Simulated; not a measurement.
**CuCl: response to strain**

Aim: deform CuCl (equal xx and yy strain of -2 %) and compute stress, forces and field gradients with LAPW, PAW and all-electron datasets made for the crystal.

Program: an electronic-structure code. Level of theory: DFT PBEsol, scalar-relativistic. These are calculated values, not measurements.

## Step 1: The system as given

The structure is hexagonal, space group P6_3mc (No. 186). The conventional cell has a = 3.910 Å, b = 3.910 Å, c = 6.420 Å, α = 90.00°, β = 90.00°, γ = 120.00°. Cu (site symmetry 3m) is surrounded by 4 Cl at 2.38 to 2.47 Å. Around Cl (site symmetry 3m) lie 4 Cu at 2.38 to 2.47 Å.

As a file:

```cif
data_structure
_symmetry_space_group_name_H-M 'P 1'
_symmetry_Int_Tables_number 1
_cell_length_a 3.9100
_cell_length_b 3.9100
_cell_length_c 6.4200
_cell_angle_alpha 90.000
_cell_angle_beta 90.000
_cell_angle_gamma 120.000
_cell_volume 85.00
loop_
_atom_site_label
_atom_site_type_symbol
_atom_site_fract_x
_atom_site_fract_y
_atom_site_fract_z
_atom_site_occupancy
Cu1 Cu 0.33333 0.66667 0.00000 1
Cu2 Cu 0.66667 0.33333 0.50000 1
Cl1 Cl 0.33333 0.66667 0.38500 1
Cl2 Cl 0.66667 0.33333 0.88500 1
```

Atoms are numbered in the order of the input: Cu1, Cu2, Cl3, Cl4.

## Step 2: The deformed structure

Space group P6_3mc before, P6_3mc after.

## Step 3: Full-potential LAPW

Input file input.yaml:

```yaml
crystal:
  lattice:
    - [3.8318002848, 0.0, 0.0]
    - [-1.9159001424, 3.3184363889, 0.0]
    - [0.0, 0.0, 6.42]
  atoms:
    - { symbol: Cu, position: [0.3333333333, 0.6666666667, 0.0] }
    - { symbol: Cu, position: [0.6666666667, 0.3333333333, 0.5] }
    - { symbol: Cl, position: [0.3333333333, 0.6666666667, 0.385] }
    - { symbol: Cl, position: [0.6666666667, 0.3333333333, 0.885] }
kpoints:
  mp_grid: { grid: [12, 12, 7] }
  band_path:
    path:
      - [0.0, 0.0, 0.0]
      - [0.5, 0.0, 0.0]
      - [0.3333333333, 0.3333333333, 0.0]
      - [0.0, 0.0, 0.0]
      - [0.0, 0.0, 0.5]
      - [0.5, 0.0, 0.5]
      - [0.3333333333, 0.3333333333, 0.5]
      - [0.0, 0.0, 0.5]
      - [0.5, 0.0, 0.5]
    npoints: 5
scf:
  occupations: { method: fermi_dirac, width: 0.03 }
hamiltonian:
  xc: pbesol
  pseudopotentials: { kind: all_electron, lapw: { basis_error: 0.0005 } }
output:
  forces: true
  stress: true
  eigenvalues: true
```

Started as:

```bash
dft run input.yaml --threads 1 --pin off --max-ram 4096MiB --backend cpu --events-out ev --progress --plain --runs-dir out
```

The program printed:

```text
LAPW: plane waves up to 9.038 Å⁻¹, error target 5.0e-4 eV per atom; small_component_spin mean_spin; Cl in spheres of 1.043 Å, 15 of its electrons in bands, Dirac shells []; Cu in spheres of 1.289 Å, 19 of its electrons in bands, Dirac shells []
Engine: dft
Pseudopotentials: kind: all_electron
Pseudopotential: Cu, LAPW, valence charge 19, Koelling and Harmon's equation, gaussian nucleus
Pseudopotential: Cl, LAPW, valence charge 15, Koelling and Harmon's equation, gaussian nucleus
Functional definition: PBEsol
  exchange = pbesol_x
  correlation = pbesol_c
Crystal: 4 atoms, lattice volume = 81.634 Å³
Basis set: ecut = 311.20113749278653 eV, 1051 PW (Γ), exchange–correlation at level 2
Bands: 41, of which v1, the nominal top of the filled ones, is band 34 counted from 1 (33 counted from 0)
Symmetry: 12 space group operations
Space group: P63mc (ITA 186), of the structure as read, at distance tolerance 4.3e-5 Å
k-points: 76 of 1008 (time reversal used)
Non-local potential: Cu, projectors of the file, none
Non-local potential: Cl, projectors of the file, none
Initial density: superposition of atomic densities (chi_scale 0.1, normalization cell, long waves kept (reshape's long-wave potential 0.00 eV rms))
Initial wavefunctions: plane waves of lowest kinetic energy (no species holds an atomic orbital)
Functional: x = pbesol(κ = 0.804, μ = 0.12345679012345678), c = pbesol(β = 0.046)
iter 1 solved again at ethr=8.96e-4 eV; its pass at ethr=1.00e-1 eV (dr2=6.10e-1 eV) is discarded
SCF iter   1: F=—  HF=-115076.296882 eV  |F-HF|=—  |Δ(HF+E_count)|=         —  Δρ=2.31e-2  dr2=6.12e-1  ethr=8.96e-4  ⟨swp⟩=2.0  Hψ=21249  notcnv=0
preconditioner: auto → Resta (q_TF=auto, 2.646 Å⁻¹)  ε∞=7.8  [insulator: Δε(μ)=0.129 eV  Ē_g=9.425 eV  σ=0.030 eV  W_gap=0.70  n_scr=22 (ndim 8)  ℏωp=24.7 eV  f_vac=0.189  D(μ)=0.20/eV (n_scr^D=0)  ε∞_Penn≈7.8]
SCF iter   2: F=—  HF=-115076.543500 eV  |F-HF|=—  |Δ(HF+E_count)|=   2.47e-1  Δρ=1.10e-2  dr2=1.27e-1  ethr=8.96e-4  ⟨swp⟩=3.0  Hψ=10775  notcnv=0
SCF iter   3: F=—  HF=-115075.870284 eV  |F-HF|=—  |Δ(HF+E_count)|=   6.73e-1  Δρ=8.79e-3  dr2=8.40e-2  ethr=1.87e-4  ⟨swp⟩=3.0  Hψ=10300  notcnv=0
SCF iter   4: F=—  HF=-115075.838096 eV  |F-HF|=—  |Δ(HF+E_count)|=         —  Δρ=3.72e-3  dr2=1.70e-2  ethr=1.24e-4  ⟨swp⟩=2.0  Hψ=9499  notcnv=0
the basis was enlarged: its passes take 502.0 KiB over the memory plan, 1 of 1 planned eigensolver slots
iter 5 solved again at ethr=1.73e-6 eV; its pass at ethr=2.50e-5 eV (dr2=1.18e-3 eV) is discarded
SCF iter   5: F=—  HF=-115075.837533 eV  |F-HF|=—  |Δ(HF+E_count)|=   5.63e-4  Δρ=1.06e-3  dr2=1.18e-3  ethr=1.73e-6  ⟨swp⟩=2.0  Hψ=15880  notcnv=0
SCF iter   6: F=—  HF=-115075.836792 eV  |F-HF|=—  |Δ(HF+E_count)|=   7.41e-4  Δρ=4.65e-4  dr2=2.70e-4  ethr=1.73e-6  ⟨swp⟩=2.0  Hψ=8970  notcnv=0
SCF iter   7: F=—  HF=-115075.836850 eV  |F-HF|=—  |Δ(HF+E_count)|=   5.78e-5  Δρ=1.24e-4  dr2=2.60e-5  ethr=3.98e-7  ⟨swp⟩=3.0  Hψ=9414  notcnv=0
SCF iter   8: F=—  HF=-115075.836880 eV  |F-HF|=—  |Δ(HF+E_count)|=   3.03e-5  Δρ=2.85e-5  dr2=6.22e-7  ethr=3.82e-8  ⟨swp⟩=3.0  Hψ=9999  notcnv=0
SCF iter   9: F=—  HF=-115075.836880 eV  |F-HF|=—  |Δ(HF+E_count)|=   6.44e-7  Δρ=8.63e-6  dr2=8.71e-8  ethr=9.15e-10  ⟨swp⟩=3.0  Hψ=9950  notcnv=0
SCF iter  10: F=-115075.836880 eV  HF=-115075.836880 eV  |F-HF|=2.26e-9  |Δ(HF+E_count)|=   2.45e-8  Δρ=3.34e-6  dr2=1.09e-8  ethr=1.28e-10  ⟨swp⟩=3.0  Hψ=9397  notcnv=0
SCF 1 converged in 10 iterations: F = -115075.836880 eV  dr2 = 1.09e-8
NSCF: frozen V_eff on 41 k-points
SCF converged after 10 iterations
Free energy (F): -115075.836880 eV
Harris-Foulkes:  -115075.836880 eV  (|F-HF|=2.26e-9)
Internal energy: -115075.836876 eV  (E = F + TS)
E sigma→0 (E₀):  -115075.836878 eV
Entropy (-TS):   -0.000003 eV (-0.001 meV/atom)
Fermi energy:    7.439475 eV
--- Per-component energies (eV) ---
  E_band       = -4152.332216
  E_kinetic    = 116730.127413
  E_xc         = -5103.935564
  E_electrostatic = -226702.028726  (all electrons and nuclei)
  E_smearing   = -0.000003  (= −TS)
  E_closure    = 0.000000  (closes the sum)
  E_atoms      = -115061.885598  (free atoms, spherical and without spin; not in F)
  Σ components = -115075.836880   (vs F -115075.836880, Δ=0.00e0)
  Basis errors (estimates in eV, not in F): energy 2.3e-4 per atom: plane waves 2.1e-4 (1.2e-4 summed), levels above the bands 1.9e-100, relativity 5.8e-8, radial functions 2.2e-5, core shells 6.6e-11; eigenvalues (radial functions only) 6.0e-7; not estimated: angular momenta, meshes, grids; target (lapw.basis_error) 5.0e-4; muffin-tin radii Cl 1.043 Å, Cu 1.289 Å
--- Forces (eV/Å), atoms counted from 1 ---
  atom   1  Cu     0.00000000     0.00000000     0.06727689
  atom   2  Cu     0.00000000    -0.00000000     0.06727689
  atom   3  Cl     0.00000000     0.00000000    -0.06727010
  atom   4  Cl     0.00000000    -0.00000000    -0.06727010
  max |Σ_I F_I| component: 1.36e-5 eV/Å
--- Stress (GPa, compression-positive) ---
       -3.881634      -0.000000       0.000000
        0.000000      -3.881634       0.000000
        0.000000       0.000000      -5.437811
  P = ⅓ Tr σ = -4.4004 GPa (-44.004 kbar)
--- Band table (eV; the first three rows and the last of 76) ---
  k-point 0: bands = ["-239.9867", "-239.9867", "-179.2090", "-179.2090", "-179.2090", "-179.2090", "-179.2022", "-179.2022", "-103.5533", "-103.5533", "-61.1358", "-61.1358", "-61.1358", "-61.1358", "-61.1314", "-61.1311", "-9.6844", "-9.2936", "0.7733", "2.2612", "2.2612", "2.3022", "2.3022", "2.4969", "5.6394", "5.6394", "5.8209", "5.8209", "5.9072", "6.7587", "6.7587", "6.9259", "7.2080", "7.2080", "7.6090", "9.7655", "13.5820", "13.7159", "13.8030", "13.8030", "14.7231"]
  k-point 1: bands = ["-239.9867", "-239.9867", "-179.2090", "-179.2090", "-179.2090", "-179.2090", "-179.2022", "-179.2022", "-103.5533", "-103.5533", "-61.1358", "-61.1358", "-61.1358", "-61.1358", "-61.1314", "-61.1311", "-9.6662", "-9.3142", "0.8412", "2.2627", "2.2627", "2.2996", "2.2996", "2.3816", "5.6504", "5.6504", "5.8146", "5.8146", "5.9510", "6.7779", "6.7779", "6.8081", "7.1833", "7.1833", "7.8658", "9.7496", "13.4170", "13.5262", "13.8161", "13.8161", "14.6325"]
  k-point 2: bands = ["-239.9867", "-239.9867", "-179.2090", "-179.2090", "-179.2090", "-179.2090", "-179.2022", "-179.2022", "-103.5533", "-103.5533", "-61.1358", "-61.1358", "-61.1358", "-61.1358", "-61.1314", "-61.1311", "-9.6147", "-9.3713", "1.0373", "2.0854", "2.2672", "2.2672", "2.2927", "2.2927", "5.6803", "5.6803", "5.7950", "5.7950", "6.0717", "6.6202", "6.8338", "6.8338", "7.1153", "7.1153", "8.4010", "9.6700", "13.0542", "13.1258", "13.8696", "13.8696", "14.4176"]
  k-point 75: bands = ["-239.9867", "-239.9867", "-179.2090", "-179.2090", "-179.2090", "-179.2090", "-179.2022", "-179.2022", "-103.5533", "-103.5533", "-61.1361", "-61.1361", "-61.1361", "-61.1360", "-61.1312", "-61.1312", "-9.1440", "-9.1440", "0.9909", "0.9909", "1.5274", "1.6192", "2.4630", "2.4630", "5.5145", "5.5497", "5.8008", "5.8008", "6.0178", "6.0198", "6.0198", "6.0515", "6.3578", "6.3578", "11.3659", "11.3659", "12.5498", "13.0110", "13.1894", "13.1894", "16.2518"]
```

It took 3.4 min on 1 thread of Arm Neoverse V1, shared host; peak memory 0.68 GiB.

This run gives: pressure -4.40 GPa; gap 0.40 eV, direct at Γ; largest force 0.067 eV/Å.

## Step 4: Frozen-core PAW

Input file input.yaml:

```yaml
crystal:
  lattice:
    - [3.8318002848, 0.0, 0.0]
    - [-1.9159001424, 3.3184363889, 0.0]
    - [0.0, 0.0, 6.42]
  atoms:
    - { symbol: Cu, position: [0.3333333333, 0.6666666667, 0.0] }
    - { symbol: Cu, position: [0.6666666667, 0.3333333333, 0.5] }
    - { symbol: Cl, position: [0.3333333333, 0.6666666667, 0.385] }
    - { symbol: Cl, position: [0.6666666667, 0.3333333333, 0.885] }
kpoints:
  mp_grid: { grid: [12, 12, 7] }
scf:
  occupations: { method: fermi_dirac, width: 0.03 }
hamiltonian:
  xc: pbesol
  pseudopotentials: { kind: paw }
output:
  forces: true
  stress: true
  eigenvalues: true
  efg: { contact_densities: true }
  write_density: true
  write_potential: true
  elf: true
  volumetric_format: npy
```

Started as:

```bash
dft run input.yaml --threads 1 --pin off --max-ram 4096MiB --backend cpu --events-out ev --progress --plain --runs-dir out
```

The program printed:

```text
[... 1 set-up line as earlier in the session ...]
Pseudopotentials: kind: paw
Pseudopotential: Cu, paw, valence charge 19, recommended cutoff 420 eV (normal)
Pseudopotential: Cl, paw, valence charge 7, recommended cutoff 420 eV (normal)
[... 3 set-up lines as earlier in the session ...]
Crystal: 4 atoms, lattice volume = 81.634 Å³
Basis set: ecut = 420 eV, 1629 PW (Γ), exchange–correlation on 54×54×90 points (8 copies of the dense FFT grid, shifted against one another)
Bands: 32, of which v1, the nominal top of the filled ones, is band 26 counted from 1 (25 counted from 0)
[... 2 set-up lines as earlier in the session ...]
k-points: 76 of 1008 (time reversal used)
Non-local potential: Cu, projectors of the file, l = 0: 3, l = 1: 2, l = 2: 3, l = 3: 1
Non-local potential: Cl, projectors of the file, l = 0: 2, l = 1: 2, l = 2: 2
PAW form: soft (Blöchl's): semilocal exchange-correlation on the pseudo side does not see the compensation charge
PAW frozen core: Cu, regenerated for the run's functional, and the local potential with it (the file was generated under x = pbe(κ = 0.804, μ = 0.2195149727645171), c = pbe(β = 0.06672455060314922))
PAW frozen core: Cl, regenerated for the run's functional, and the local potential with it (the file was generated under x = pbe(κ = 0.804, μ = 0.2195149727645171), c = pbe(β = 0.06672455060314922))
PAW one-centre angular grid: Cu, 590 points (default); XC on 64 Gauss nodes
PAW one-centre angular grid: Cl, 110 points (default); XC on 64 Gauss nodes
Initial density: superposition of atomic densities (neutral atoms: chi_scale 0, normalization atom), corrected by the library's trained network
Initial wavefunctions: pseudopotential atomic-orbital guess
[... 1 set-up line as earlier in the session ...]
SCF iter   1: F=—  HF=-15300.506379 eV  |F-HF|=—  |Δ(HF+E_count)|=         —  Δρ=1.05e-2  dr2=5.91e-2  ethr=1.77e-3  ⟨swp⟩=6.4  Hψ=10538  notcnv=0  defer=6
preconditioner: auto → Resta (q_TF=auto, 2.531 Å⁻¹)  ε∞=8.0  [insulator: Δε(μ)=0.286 eV  Ē_g=9.347 eV  σ=0.030 eV  W_gap=0.97  n_scr=22 (ndim 8)  ℏωp=24.7 eV  f_vac=0.154  D(μ)=0.00/eV (n_scr^D=0)  ε∞_Penn≈8.0]
SCF iter   2: F=—  HF=-15300.498297 eV  |F-HF|=—  |Δ(HF+E_count)|=   8.08e-3  Δρ=6.22e-3  dr2=2.16e-2  ethr=1.14e-4  ⟨swp⟩=3.0  Hψ=5293  notcnv=0  defer=146
SCF iter   3: F=—  HF=-15300.491318 eV  |F-HF|=—  |Δ(HF+E_count)|=   6.98e-3  Δρ=2.42e-3  dr2=4.66e-3  ethr=4.15e-5  ⟨swp⟩=3.0  Hψ=4572  notcnv=0  defer=146
SCF iter   4: F=—  HF=-15300.490275 eV  |F-HF|=—  |Δ(HF+E_count)|=   1.04e-3  Δρ=5.24e-4  dr2=3.03e-4  ethr=8.97e-6  ⟨swp⟩=2.7  Hψ=3895  notcnv=0  defer=146
SCF iter   5: F=—  HF=-15300.490357 eV  |F-HF|=—  |Δ(HF+E_count)|=   8.25e-5  Δρ=1.44e-4  dr2=2.49e-5  ethr=5.83e-7  ⟨swp⟩=2.0  Hψ=3463  notcnv=0  defer=146
SCF iter   6: F=—  HF=-15300.490380 eV  |F-HF|=—  |Δ(HF+E_count)|=   2.23e-5  Δρ=3.64e-5  dr2=1.31e-6  ethr=4.79e-8  ⟨swp⟩=2.0  Hψ=3631  notcnv=0  defer=146
SCF iter   7: F=—  HF=-15300.490381 eV  |F-HF|=—  |Δ(HF+E_count)|=   1.87e-6  Δρ=3.45e-5  dr2=8.27e-7  ethr=2.53e-9  ⟨swp⟩=2.0  Hψ=3503  notcnv=0  defer=146
SCF iter   8: F=-15300.490382 eV  HF=-15300.490382 eV  |F-HF|=2.98e-8  |Δ(HF+E_count)|=   4.37e-7  Δρ=5.83e-6  dr2=2.04e-8  ethr=1.92e-10  ⟨swp⟩=10.0  Hψ=17681  notcnv=0
SCF 1 converged in 8 iterations: F = -15300.490382 eV  dr2 = 2.04e-8
SCF converged after 8 iterations
Free energy (F): -15300.490382 eV
Harris-Foulkes:  -15300.490382 eV  (|F-HF|=2.98e-8)
Internal energy: -15300.490378 eV  (E = F + TS)
E sigma→0 (E₀):  -15300.490380 eV
Entropy (-TS):   -0.000004 eV (-0.001 meV/atom)
Fermi energy:    7.122244 eV
--- Per-component energies (eV) ---
  E_band       = -1058.342764
  E_kinetic    = 921.675894
  E_local      = -11847.319299  (includes V_loc(G=0)·N_el)
  E_nonlocal   = 878.372745
  E_hartree    = 5203.242884
  E_xc         = -383.055103
  E_vxc        = -464.469363  (∫ρ·V_xc dr)
  E_paw        = -4568.581110  (= ΣΔE_a)
  E_vpaw       = -953.077574  (= ΣTr[D̂ρ^β])
  E_aug_tail   = 0.000724  (compensation charges beyond the density's cutoff)
  E_ewald      = -5505.396382
  E_core_change = 0.569269  (= ΣΔE_core)
  E_smearing   = -0.000004  (= −TS)
  E_closure    = -0.000000  (closes the sum)
  Σ components = -15300.490382   (vs F -15300.490382, Δ=0.00e0)
--- Forces (eV/Å), atoms counted from 1 ---
  atom   1  Cu     0.00000000     0.00000000     0.06787030
  atom   2  Cu    -0.00000000    -0.00000000     0.06787030
  atom   3  Cl     0.00000000    -0.00000000    -0.06785826
  atom   4  Cl     0.00000000     0.00000000    -0.06785826
  max |Σ_I F_I| component: 2.41e-5 eV/Å
--- Stress (GPa, compression-positive) ---
       -3.899455       0.000000       0.000000
        0.000000      -3.899455      -0.000000
        0.000000       0.000000      -5.470063
  P = ⅓ Tr σ = -4.4230 GPa (-44.230 kbar)
--- PAW observables at the nuclei: V_zz in 10²¹ V/m², potentials from the cell's mean, atoms counted from 1 ---
  atom   1  Cu V_zz =    +1.415658   η = 0.0000   by run symmetry: allowed
            electrostatic potential = -3753.499987 V   contact ρ = 147229.630375 e/Å³
  atom   2  Cu V_zz =    +1.415658   η = 0.0000   by run symmetry: allowed
            electrostatic potential = -3753.499987 V   contact ρ = 147229.630375 e/Å³
  atom   3  Cl V_zz =    -0.861693   η = 0.0000   by run symmetry: allowed
            electrostatic potential = -1773.926457 V   contact ρ = 24017.474008 e/Å³
  atom   4  Cl V_zz =    -0.861693   η = 0.0000   by run symmetry: allowed
            electrostatic potential = -1773.926457 V   contact ρ = 24017.474008 e/Å³
--- Band table (eV; the first three rows and the last of 76) ---
  k-point 0: bands = ["-103.8692", "-103.8691", "-61.4507", "-61.4507", "-61.4507", "-61.4507", "-61.4453", "-61.4450", "-10.0037", "-9.6123", "0.4552", "1.9456", "1.9456", "1.9871", "1.9871", "2.1813", "5.3229", "5.3229", "5.5046", "5.5046", "5.5911", "6.4423", "6.4423", "6.6105", "6.8922", "6.8922", "7.2903", "9.4479", "13.2647", "13.3986", "13.4857", "13.4857"]
  k-point 1: bands = ["-103.8691", "-103.8691", "-61.4507", "-61.4507", "-61.4506", "-61.4506", "-61.4453", "-61.4450", "-9.9855", "-9.6329", "0.5232", "1.9471", "1.9471", "1.9845", "1.9845", "2.0658", "5.3339", "5.3339", "5.4983", "5.4983", "5.6348", "6.4615", "6.4615", "6.4923", "6.8675", "6.8675", "7.5476", "9.4321", "13.0997", "13.2089", "13.4989", "13.4989"]
  k-point 2: bands = ["-103.8691", "-103.8691", "-61.4507", "-61.4507", "-61.4506", "-61.4506", "-61.4452", "-61.4450", "-9.9339", "-9.6901", "0.7197", "1.7693", "1.9516", "1.9516", "1.9775", "1.9775", "5.3639", "5.3639", "5.4786", "5.4786", "5.7555", "6.3042", "6.5175", "6.5175", "6.7994", "6.7994", "8.0830", "9.3523", "12.7371", "12.8086", "13.5526", "13.5526"]
  k-point 75: bands = ["-103.8691", "-103.8691", "-61.4510", "-61.4510", "-61.4509", "-61.4509", "-61.4451", "-61.4451", "-9.4626", "-9.4626", "0.6740", "0.6740", "1.2102", "1.3023", "2.1465", "2.1465", "5.1979", "5.2331", "5.4845", "5.4845", "5.7015", "5.7034", "5.7034", "5.7352", "6.0413", "6.0413", "11.0467", "11.0467", "12.2342", "12.6953", "12.8728", "12.8728"]
```

Wall time 30 s (1 thread of Arm Neoverse V1, shared host); peak memory 0.44 GiB.

Read from it: pressure -4.42 GPa; gap on the k mesh 0.40 eV; largest force 0.068 eV/Å; Vzz Cu1 1.42 (η = 0.00), Cl3 -0.86 (η = 0.00) (10²¹ V/m²).

Density in a lattice plane of the grid's cell (edges 3.83 and 6.42 Å, at 0.333 of the third edge), which holds Cu and Cl.

Ten even steps from ' ' (0.02 e/Å³) to '@' (53.52 e/Å³):
```
                            
                            
                            
                            
                            
                            
                            
                            
                ..==--..    
                --@@%%::    
                ..==--..    
                            
                            
                            
                            
                            
                            
                            
                            
                            
```
Columns run along the first of these edges and rows up along the second, over one cell in 14 and 20 even steps from the bottom left corner. Atoms in the plane (fractional): Cu at (0.67, 0.50), Cl at (0.67, 0.89).

ELF in the same plane.

Ten even steps from '0' (0.02) to '9' (0.87):
```
21111489988997
41112599734898
41012699856898
31001589999997
20000368999975
00000123444321
00000011111110
00000111222111
11221112476321
13443112699421
25765212476311
46776311222211
46776411111112
35665311111111
23433100000001
01111000000000
00000000000000
01111012344311
11111136788752
11111269999985
```
Columns run along the first of these edges and rows up along the second, over one cell in 14 and 20 even steps from the bottom left corner. Atoms in the plane (fractional): Cu at (0.67, 0.50), Cl at (0.67, 0.89).

Both are smooth fields of the valence electrons: close to the nuclei they are not physical.

Outside the cores ELF peaks at 0.88 in the shell around Cl, 0.7 Å from Cl.

(Part 1 of 2 ends here.)
